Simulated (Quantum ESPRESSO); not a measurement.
# SiC (Moissanite 3C) (F-43m) in Quantum ESPRESSO: further runs, part 2 of 2

Quantum ESPRESSO 7.5. Earlier steps stand in the parts before.

### Step 3. Phonons, LDA, target pressure 20 GPa, at which the enthalpy is minimised

pw.in reads:

```
&CONTROL
  calculation = 'scf'
  prefix = 'pwscf'
  outdir = './tmp'
  pseudo_dir = './pseudo'
  tprnfor = .true.
  tstress = .true.
  disk_io = 'low'
/
&SYSTEM
  ibrav = 0
  nat = 2
  ntyp = 2
  ecutwfc = 45
  ecutrho = 360
  nbnd = 9
  occupations = 'smearing'
  smearing = 'fd'
  degauss = 0.00367493
/
&ELECTRONS
  conv_thr = 4d-10
  electron_maxstep = 120
  mixing_beta = 0.5
/
ATOMIC_SPECIES
Si    28.0850 si_lda_v1.uspp.F.UPF
C     12.0110 c_lda_v1.2.uspp.F.UPF
CELL_PARAMETERS angstrom
   0.0000000000    2.1790000000    2.1790000000
   2.1790000000    0.0000000000    2.1790000000
   2.1790000000    2.1790000000    0.0000000000
ATOMIC_POSITIONS crystal
Si     0.0000000000    0.0000000000    0.0000000000
C      0.7500000000    0.7500000000    0.7500000000
K_POINTS automatic
6 6 6 1 1 1
```

relax.in reads:

```
&CONTROL
  calculation = 'vc-relax'
  prefix = 'pwscf'
  outdir = './tmp'
  pseudo_dir = './pseudo'
  tprnfor = .true.
  tstress = .true.
  disk_io = 'low'
  nstep = 40
  forc_conv_thr = 0.0001
  etot_conv_thr = 1d-06
/
&SYSTEM
  ibrav = 0
  nat = 2
  ntyp = 2
  ecutwfc = 45
  ecutrho = 360
  nbnd = 9
  occupations = 'smearing'
  smearing = 'fd'
  degauss = 0.00367493
/
&ELECTRONS
  conv_thr = 4d-10
  electron_maxstep = 120
  mixing_beta = 0.5
/
&IONS
  ion_dynamics = 'bfgs'
/
&CELL
  cell_dynamics = 'bfgs'
  press = 200
  press_conv_thr = 0.2
/
ATOMIC_SPECIES
Si    28.0850 si_lda_v1.uspp.F.UPF
C     12.0110 c_lda_v1.2.uspp.F.UPF
CELL_PARAMETERS angstrom
   0.0000000000    2.1790000000    2.1790000000
   2.1790000000    0.0000000000    2.1790000000
   2.1790000000    2.1790000000    0.0000000000
ATOMIC_POSITIONS crystal
Si     0.0000000000    0.0000000000    0.0000000000
C      0.7500000000    0.7500000000    0.7500000000
K_POINTS automatic
6 6 6 1 1 1
```

scf2.in reads:

```
&CONTROL
  calculation = 'scf'
  prefix = 'pwscf'
  outdir = './tmp'
  pseudo_dir = './pseudo'
  tprnfor = .true.
  tstress = .true.
  disk_io = 'low'
/
&SYSTEM
  ibrav = 0
  nat = 2
  ntyp = 2
  ecutwfc = 45
  ecutrho = 360
  nbnd = 9
  occupations = 'fixed'
/
&ELECTRONS
  conv_thr = 1d-13
  electron_maxstep = 120
  mixing_beta = 0.5
  startingpot = 'file'
  startingwfc = 'file'
/
ATOMIC_SPECIES
Si    28.0850 si_lda_v1.uspp.F.UPF
C     12.0110 c_lda_v1.2.uspp.F.UPF
CELL_PARAMETERS angstrom
   0.0000000000    2.1104183091    2.1104183091
   2.1104183091    0.0000000000    2.1104183091
   2.1104183091    2.1104183091    0.0000000000
ATOMIC_POSITIONS crystal
Si     0.0000000000    0.0000000000    0.0000000000
C      0.7500000000    0.7500000000    0.7500000000
K_POINTS automatic
6 6 6 1 1 1
```

ph.in reads:

```
phonons of SiC
&INPUTPH
  prefix = 'pwscf'
  outdir = './tmp'
  tr2_ph = 1d-18
  fildyn = 'dyn'
  niter_ph = 90
  alpha_mix(1) = 0.7
  epsil = .true.
/
0.0000000000 0.0000000000 0.0000000000
```

dynmat.in reads:

```
&INPUT
  fildyn = 'dyn'
  asr = 'crystal'
  lperm = .true.
  filout = 'dynmat.disp'
  fileig = 'dynmat.eig'
/
```

dynmat_lo.in reads:

```
&INPUT
  fildyn = 'dyn'
  asr = 'crystal'
  filout = 'dynmat_lo.disp'
  fileig = 'dynmat_lo.eig'
  q(1) = 0
  q(2) = 0
  q(3) = 1
/
```

Potentials or basis: GBRV 1.5 LDA.

Launch:

```bash
$ OMP_NUM_THREADS=1 pw.x -in pw.in > pw.out
$ OMP_NUM_THREADS=1 pw.x -in relax.in > relax.out
$ OMP_NUM_THREADS=1 pw.x -in scf2.in > scf2.out
$ OMP_NUM_THREADS=1 ph.x -in ph.in > ph.out
$ OMP_NUM_THREADS=1 dynmat.x -in dynmat.in > dynmat.out
$ OMP_NUM_THREADS=1 dynmat.x -in dynmat_lo.in > dynmat_lo.out
```

pw.out:

```text
This program is part of the open-source Quantum ESPRESSO suite
     for quantum simulation of materials; please cite
[... 9 lines left out ...]
     --------------------
     sticks:   dense  smooth     PW     G-vecs:    dense   smooth      PW
     Sum         847     421    139                16145     5769    1067

     Using Slab Decomposition

     bravais-lattice index     =            0
     lattice parameter (alat)  =       5.8233  a.u.
     unit-cell volume          =     139.6363 (a.u.)^3
     number of atoms/cell      =            2
     number of atomic types    =            2
     number of electrons       =         8.00
     number of Kohn-Sham states=            9
     kinetic-energy cutoff     =      45.0000  Ry
     charge density cutoff     =     360.0000  Ry
     scf convergence threshold =      4.0E-10
     mixing beta               =       0.5000
     number of iterations used =            8  plain     mixing
     Exchange-correlation= SLA  PZ   NOGX NOGC
                           (   1   1   0   0   0   0   0)
[... 158 lines left out ...]
    22.9267
[... 73 lines left out ...]
    -1.2557   1.7850   5.5364   6.1277  11.0074  13.9008  22.5715  22.5879
    23.4934

          k =-0.5303 0.1768-0.0589 (   714 PWs)   bands (ev):

    -2.2997   2.9374   5.2786   6.2908  12.7484  15.7662  19.4073  21.3897
    22.9285

          k =-0.4125 0.0589 0.0589 (   712 PWs)   bands (ev):
[... 51 lines left out ...]
    -2.1557   1.1931   6.1281   7.7000  14.2849  16.8667  17.6640  20.2436
    23.7129

     the Fermi energy is    10.0638 ev

!    total energy              =     -21.20008951 Ry
     estimated scf accuracy    <          2.9E-12 Ry
     smearing contrib. (-TS)   =      -0.00000000 Ry
     internal energy E=F+TS    =     -21.20008951 Ry

     The total energy is F=E-TS. E is the sum of the following terms:
     one-electron contribution =       5.52355118 Ry
     hartree contribution      =       2.31326862 Ry
     xc contribution           =      -8.10568755 Ry
     ewald contribution        =     -20.93122177 Ry

     convergence has been achieved in   9 iterations

     Forces acting on atoms (cartesian axes, Ry/au):

     atom    1 type  1   force =     0.00000000    0.00000000   -0.00000000
     atom    2 type  2   force =    -0.00000000   -0.00000000    0.00000000

     Total force =     0.000000     Total SCF correction =     0.000000

     Computing stress (Cartesian axis) and pressure

          total   stress  (Ry/bohr**3)                   (kbar)     P=      -45.34
  -0.00030823  -0.00000000  -0.00000000          -45.34       -0.00       -0.00
  -0.00000000  -0.00030823  -0.00000000           -0.00      -45.34       -0.00
  -0.00000000  -0.00000000  -0.00030823           -0.00       -0.00      -45.34

=------------------------------------------------------------------------------=
   JOB DONE.
=------------------------------------------------------------------------------=
```

relax.out:

```text
This program is part of the open-source Quantum ESPRESSO suite
     for quantum simulation of materials; please cite
[... 9 lines left out ...]
     --------------------
     sticks:   dense  smooth     PW     G-vecs:    dense   smooth      PW
     Sum         847     421    139                16145     5769    1067
[... 1703 lines left out ...]
   0.00135576   0.00000000   0.00000000          199.44        0.00        0.00
   0.00000000   0.00135576   0.00000000            0.00      199.44        0.00
  -0.00000000   0.00000000   0.00135576           -0.00        0.00      199.44

=------------------------------------------------------------------------------=
   JOB DONE.
=------------------------------------------------------------------------------=
```

What came out:

| Item | Value |
| --- | --- |
| Free energy | -288.3601 eV |
| Relaxed volume | 9.40 Å³/atom |
| Relaxed cell | a = 2.985 Å, b = 2.985 Å, c = 2.985 Å, α = 60.00°, β = 60.00°, γ = 60.00° |
| Space group after relaxing (to 0.05 Å) | F-43m (No. 216) |
| Pressure after relaxing | 19.9 GPa |
| Electronic dielectric tensor (diagonal) | 6.76 |
| Born charges (mean of the diagonal) | Si +2.78; C -2.79 e |
| Highest phonon frequency at Γ, LO-TO splitting left out | 869 cm⁻¹ |
| Static dielectric tensor (diagonal) | 9.95 |

Step by step:
| step | energy change (eV) | largest force (eV/Å) | pressure (GPa) | volume (Å³) |
| --- | --- | --- | --- | --- |
| 1 | 0.0000 | 0.0000 | -4.53 | 20.69 |
| 2 | 0.1725 | 0.0000 | 30.20 | 18.21 |
| 3 | 0.0714 | 0.0000 | 18.79 | 18.88 |
| 4 | 0.0803 | 0.0000 | 19.95 | 18.80 |
| 5 | 0.0806 | 0.0000 | 20.00 | 18.80 |

Final structure:
```
Si C
1.0
     0.00000    2.11042    2.11042
     2.11042    0.00000    2.11042
     2.11042    2.11042    0.00000
Si C
1 1
Direct
  0.00000 0.00000 0.00000
  0.75000 0.75000 0.75000
```

Phonon frequencies in cm⁻¹ (negative: imaginary):
| q point | frequencies |
| --- | --- |
| (0.000, 0.000, 0.000) | -7 -7 -7 869 869 869 |

Electronic dielectric tensor:
```
6.76 0.00 0.00
0.00 6.76 0.00
0.00 0.00 6.76
```

Born effective charge tensors (e):
atom 1, Si
```
2.78 0.00 0.00
0.00 2.78 0.00
0.00 0.00 2.78
```
atom 2, C
```
-2.79  0.00  0.00
 0.00 -2.79  0.00
 0.00  0.00 -2.79
```

Optical modes at Γ, degenerate ones joined, polar ones without the macroscopic field:
```tsv
cm⁻¹	components	symmetry	active in	IR intensity, summed ((D/Å)²/amu)
869	3	T2	IR and Raman	63.77
```

Zone-centre frequencies without and with the macroscopic field along z (cm⁻¹):
|  | optical modes in rising order |
| --- | --- |
| without | 869 869 869 |
| with the field | 869 869 1055 |

Static dielectric tensor, electrons and zone-centre modes:
```
9.95 0.00 0.00
0.00 9.95 0.00
0.00 0.00 9.95
```

Caveat: the cell is more than 3 GPa from zero pressure, which shifts response properties.

### Step 4. Phonons, LDA, target pressure 40 GPa, at which the enthalpy is minimised

pw.in is that of step 3.

Edit relax.in of step 3 so:

```diff
@@ -33,3 +33,3 @@
   cell_dynamics = 'bfgs'
-  press = 200
+  press = 400
   press_conv_thr = 0.2
```

Edit scf2.in of step 3 so:

```diff
@@ -29,5 +29,5 @@
 CELL_PARAMETERS angstrom
-   0.0000000000    2.1104183091    2.1104183091
-   2.1104183091    0.0000000000    2.1104183091
-   2.1104183091    2.1104183091    0.0000000000
+   0.0000000000    2.0690323057    2.0690323057
+   2.0690323057    0.0000000000    2.0690323057
+   2.0690323057    2.0690323057    0.0000000000
 ATOMIC_POSITIONS crystal
```

ph.in is that of step 3.

dynmat.in is that of step 3.

dynmat_lo.in is that of step 3.

Potentials or basis: GBRV 1.5 LDA.

Launch:

```bash
$ OMP_NUM_THREADS=1 pw.x -in pw.in > pw.out
$ OMP_NUM_THREADS=1 pw.x -in relax.in > relax.out
$ OMP_NUM_THREADS=1 pw.x -in scf2.in > scf2.out
$ OMP_NUM_THREADS=1 ph.x -in ph.in > ph.out
$ OMP_NUM_THREADS=1 dynmat.x -in dynmat.in > dynmat.out
$ OMP_NUM_THREADS=1 dynmat.x -in dynmat_lo.in > dynmat_lo.out
```

pw.out:

```text
This program is part of the open-source Quantum ESPRESSO suite
     for quantum simulation of materials; please cite
[... 9 lines left out ...]
     --------------------
     sticks:   dense  smooth     PW     G-vecs:    dense   smooth      PW
     Sum         847     421    139                16145     5769    1067

     Using Slab Decomposition

     bravais-lattice index     =            0
     lattice parameter (alat)  =       5.8233  a.u.
     unit-cell volume          =     139.6363 (a.u.)^3
     number of atoms/cell      =            2
     number of atomic types    =            2
     number of electrons       =         8.00
     number of Kohn-Sham states=            9
     kinetic-energy cutoff     =      45.0000  Ry
     charge density cutoff     =     360.0000  Ry
     scf convergence threshold =      4.0E-10
     mixing beta               =       0.5000
     number of iterations used =            8  plain     mixing
     Exchange-correlation= SLA  PZ   NOGX NOGC
                           (   1   1   0   0   0   0   0)

     celldm(1)=   5.823326  celldm(2)=   0.000000  celldm(3)=   0.000000
     celldm(4)=   0.000000  celldm(5)=   0.000000  celldm(6)=   0.000000

     crystal axes: (cart. coord. in units of alat)
               a(1) = (   0.000000   0.707107   0.707107 )
               a(2) = (   0.707107   0.000000   0.707107 )
               a(3) = (   0.707107   0.707107   0.000000 )

     reciprocal axes: (cart. coord. in units 2 pi/alat)
               b(1) = ( -0.707107  0.707107  0.707107 )
               b(2) = (  0.707107 -0.707107  0.707107 )
               b(3) = (  0.707107  0.707107 -0.707107 )

     PseudoPot. # 1 for Si read from file:
     si_lda_v1.uspp.F.UPF
     Pseudo is Ultrasoft + core correction, Zval =  4.0
     Generated by new atomic code, or converted to UPF format
     Using radial grid of  899 points,  6 beta functions with:
                l(1) =   0
                l(2) =   0
                l(3) =   1
                l(4) =   1
                l(5) =   2
                l(6) =   2
     Q(r) pseudized with  8 coefficients,  rinner =    0.900   0.900   0.900
                                                       0.900   0.900

     PseudoPot. # 2 for C  read from file:
     c_lda_v1.2.uspp.F.UPF
     Pseudo is Ultrasoft + core correction, Zval =  4.0
     Generated by new atomic code, or converted to UPF format
     Using radial grid of  721 points,  4 beta functions with:
                l(1) =   0
                l(2) =   0
                l(3) =   1
                l(4) =   1
     Q(r) pseudized with  8 coefficients,  rinner =    1.100   1.100   1.100

     atomic species   valence    mass     pseudopotential
     Si                4.00    28.08500     Si( 1.00)
     C                 4.00    12.01100     C ( 1.00)

     24 Sym. Ops. (no inversion) found

   Cartesian axes

     site n.     atom                  positions (alat units)
         1        Si     tau(   1) = (   0.0000000   0.0000000   0.0000000  )
         2        C      tau(   2) = (   1.0606602   1.0606602   1.0606602  )

     number of k points=    28  Fermi-Dirac smearing, width (Ry)=  0.0037
                       cart. coord. in units 2pi/alat
        k(    1) = (   0.0589256   0.0589256   0.0589256), wk =   0.0185185
        k(    2) = (   0.1767767   0.1767767  -0.0589256), wk =   0.0555556
        k(    3) = (   0.2946278   0.2946278  -0.1767767), wk =   0.0555556
        k(    4) = (  -0.2946278  -0.2946278   0.4124790), wk =   0.0555556
        k(    5) = (  -0.1767767  -0.1767767   0.2946278), wk =   0.0555556
        k(    6) = (  -0.0589256  -0.0589256   0.1767767), wk =   0.0555556
[... 20 lines left out ...]
        k(   27) = (   0.2946278   0.2946278   0.2946278), wk =   0.0185185
        k(   28) = (  -0.2946278  -0.2946278   0.8838835), wk =   0.0555556

     Dense  grid:    16145 G-vectors     FFT dimensions: (  36,  36,  36)

     Smooth grid:     5769 G-vectors     FFT dimensions: (  25,  25,  25)

     Initial potential from superposition of free atoms

     starting charge       7.9994, renormalised to       8.0000
     Starting wfcs are    8 randomized atomic wfcs +    1 random wfcs

     Self-consistent Calculation

     iteration #  1     ecut=    45.00 Ry     beta= 0.50
     Davidson diagonalization with overlap
     ethr =  1.00E-02,  avg # of iterations =  5.0

     total energy              =     -21.08524783 Ry
     estimated scf accuracy    <       0.45967580 Ry

     iteration #  2     ecut=    45.00 Ry     beta= 0.50
     Davidson diagonalization with overlap
     ethr =  5.75E-03,  avg # of iterations =  1.7
[... 43 lines left out ...]
     total energy              =     -21.20008951 Ry
     estimated scf accuracy    <          6.3E-09 Ry

     iteration #  9     ecut=    45.00 Ry     beta= 0.50
     Davidson diagonalization with overlap
     ethr =  7.91E-11,  avg # of iterations =  2.0

     End of self-consistent calculation

          k = 0.0589 0.0589 0.0589 (   718 PWs)   bands (ev):

    -5.9622   8.4995   9.1225   9.1225  15.7084  16.5803  16.5885  16.5885
    22.9267

          k = 0.1768 0.1768-0.0589 (   710 PWs)   bands (ev):

    -5.2459   6.2191   7.9825   9.0049  15.7935  16.8501  16.8787  17.9879
    21.0204
[... 63 lines left out ...]
    -2.7247   1.7384   6.6957   7.7540  14.7888  16.1176  17.8134  19.6869
    22.9943

          k =-0.6482 0.0589 0.0589 (   712 PWs)   bands (ev):

    -1.2557   1.7850   5.5364   6.1277  11.0074  13.9008  22.5715  22.5879
    23.4934

          k =-0.5303 0.1768-0.0589 (   714 PWs)   bands (ev):

    -2.2997   2.9374   5.2786   6.2908  12.7484  15.7662  19.4073  21.3897
    22.9285

          k =-0.4125 0.0589 0.0589 (   712 PWs)   bands (ev):

    -3.8544   4.8038   6.7754   6.9696  12.7773  15.1988  19.7785  20.1371
    21.8302

          k = 0.1768 0.1768 0.1768 (   715 PWs)   bands (ev):
[... 41 lines left out ...]
    -3.0440   1.4440   8.2149   8.2149  14.6669  16.4734  16.4734  19.1370
    24.8174

          k =-0.2946-0.2946 0.8839 (   710 PWs)   bands (ev):

    -2.1557   1.1931   6.1281   7.7000  14.2849  16.8667  17.6640  20.2436
    23.7129

     the Fermi energy is    10.0638 ev

!    total energy              =     -21.20008951 Ry
     estimated scf accuracy    <          2.9E-12 Ry
     smearing contrib. (-TS)   =      -0.00000000 Ry
     internal energy E=F+TS    =     -21.20008951 Ry

     The total energy is F=E-TS. E is the sum of the following terms:
     one-electron contribution =       5.52355118 Ry
     hartree contribution      =       2.31326862 Ry
     xc contribution           =      -8.10568755 Ry
     ewald contribution        =     -20.93122177 Ry

     convergence has been achieved in   9 iterations

     Forces acting on atoms (cartesian axes, Ry/au):

     atom    1 type  1   force =     0.00000000   -0.00000000    0.00000000
     atom    2 type  2   force =    -0.00000000    0.00000000   -0.00000000

     Total force =     0.000000     Total SCF correction =     0.000000

     Computing stress (Cartesian axis) and pressure

          total   stress  (Ry/bohr**3)                   (kbar)     P=      -45.34
  -0.00030823  -0.00000000  -0.00000000          -45.34       -0.00       -0.00
  -0.00000000  -0.00030823  -0.00000000           -0.00      -45.34       -0.00
  -0.00000000  -0.00000000  -0.00030823           -0.00       -0.00      -45.34

=------------------------------------------------------------------------------=
   JOB DONE.
=------------------------------------------------------------------------------=
```

What came out:

```yaml
Free_energy: -288.1595 eV
Relaxed_volume: 8.86 Å³/atom
Relaxed_cell: a = 2.926 Å, b = 2.926 Å, c = 2.926 Å, α = 60.00°, β = 60.00°, γ = 60.00°
Space_group_after_relaxing_to_0.05_Å: F-43m (No. 216)
Pressure_after_relaxing: 39.9 GPa
Electronic_dielectric_tensor_diagonal: 6.66
Born_charges_mean_of_the_diagonal: Si +2.82; C -2.82 e
Highest_phonon_frequency_at_Γ_LO-TO_splitting_left_out: 929 cm⁻¹
Static_dielectric_tensor_diagonal: 9.71
```

The path:
```tsv
step	energy change (eV)	largest force (eV/Å)	pressure (GPa)	volume (Å³)
1	0.0000	0.0000	-4.53	20.69
2	0.7628	0.0000	74.29	16.34
3	0.2179	0.0000	34.50	17.99
4	0.2749	0.0000	39.49	17.74
5	0.2811	0.0000	40.01	17.71
6	0.2809	0.0000	39.99	17.71
```

Final structure:
```cif
data_structure
_symmetry_space_group_name_H-M 'P 1'
_symmetry_Int_Tables_number 1
_cell_length_a 2.9261
_cell_length_b 2.9261
_cell_length_c 2.9261
_cell_angle_alpha 60.000
_cell_angle_beta 60.000
_cell_angle_gamma 60.000
_cell_volume 17.71
loop_
_atom_site_label
_atom_site_type_symbol
_atom_site_fract_x
_atom_site_fract_y
_atom_site_fract_z
_atom_site_occupancy
Si1 Si 0.00000 0.00000 0.00000 1
C1 C 0.75000 0.75000 0.75000 1
```

Levels at points of the mesh, in eV from the valence-band top:
```csv
k point,band 2,band 3,band 4,band 5,band 6,band 7
"(0.08, 0.08, 0.08)",-0.64,0.00,0.00,8.13,8.64,8.64
```

Phonon frequencies in cm⁻¹ (negative: imaginary):
| q point | frequencies |
| --- | --- |
| (0.000, 0.000, 0.000) | -9 -9 -9 929 929 929 |

Electronic dielectric tensor:
```
6.66 0.00 0.00
0.00 6.66 0.00
0.00 0.00 6.66
```

Born effective charge tensors (e):
atom 1, Si
```
2.82 0.00 0.00
0.00 2.82 0.00
0.00 0.00 2.82
```
atom 2, C
```
-2.82  0.00  0.00
 0.00 -2.82  0.00
 0.00  0.00 -2.82
```

Optical modes at Γ, degenerate ones joined, polar ones without the macroscopic field:
| cm⁻¹ | components | symmetry | active in | IR intensity, summed ((D/Å)²/amu) |
| --- | --- | --- | --- | --- |
| 929 | 3 | T2 | IR and Raman | 65.57 |

Zone-centre frequencies without and with the macroscopic field along z (cm⁻¹):
|  | optical modes in rising order |
| --- | --- |
| without | 929 929 929 |
| with the field | 929 929 1122 |

Static dielectric tensor, electrons and zone-centre modes:
```
9.71 0.00 0.00
0.00 9.71 0.00
0.00 0.00 9.71
```

Caveat: the cell is more than 3 GPa from zero pressure, which shifts response properties.

### Step 5. Overview

| cell | pressure (GPa) |
| --- | --- |
| relaxed to 10 GPa | 10.0 |
| relaxed to 20 GPa | 19.9 |
| relaxed to 40 GPa | 39.9 |

Alike in all rows: task phonons; level LDA; potentials or basis GBRV 1.5 LDA; no spin polarisation; k mesh 6 × 6 × 6, shifted; cutoff (eV) 612; smearing fermi-dirac 0.05 eV.

Caveats: the cell is more than 3 GPa from zero pressure, which shifts response properties.

Total energies depend on the potentials used, so only differences within one code and one set of settings carry meaning.
